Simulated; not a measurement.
Runs of the program on NbRu. It takes space group Pm-3m (No. 221, cubic). The conventional cell has a = 3.184 Å, b = 3.184 Å, c = 3.184 Å, α = 90.00°, β = 90.00°, γ = 90.00°. Around Ru (site symmetry m-3m) lie 8 Nb at 2.76 Å. Around Nb (site symmetry m-3m) lie 8 Ru at 2.76 Å.

```csv
task,level,cell,cutoff (eV),smearing,points for each segment of the path,gap on the mesh (eV),pressure (GPa),relaxed volume (Å³/atom)
band structure,r2SCAN,as given,500,fermi-dirac 0.05 eV,14,none,-5.2,-
relaxation of cell and atoms,revPBE,relaxed,420,fermi-dirac 0.05 eV,-,none,0.0,(a)
relaxation of cell and atoms,BLYP,relaxed,420,fermi-dirac 0.05 eV,-,none,0.0,(b)
single point,PBE,as given,420,gaussian 0.012 eV,-,none,-2.2,-
band structure,BLYP,as given,420,fermi-dirac 0.05 eV,14,none,7.1,-
```

Alike in all rows: potentials or basis built-in PAW; no spin polarisation; k mesh 8 × 8 × 8.

Estimate the missing entries.

(a) 16.17; (b) 16.66.

Caveats: the PAW data sets come from PBE, with cores solved anew for the run's functional, which leaves a small shift of forces and pressure (some runs); the plane-wave basis is chosen anew once the cell has moved, so the energies of steps on either side of that aren't comparable (some runs).

A k mesh can miss the band edges, and the runs leave out spin-orbit coupling on Nb, Ru.

A gap of «none» marks a metal or a gap under the smearing width.

Wall times with 2 atoms in the input: PBE single point, 0.84 s; BLYP band structure, 1.8 s; r2SCAN band structure, 4 s; revPBE cell relaxation, 4.2 s; BLYP cell relaxation, 4.8 s. They ran on 2 threads of Arm Neoverse V1. The times give a sense of scale, and aren't a controlled comparison. The hosts were shared with other jobs. The program was a development build.
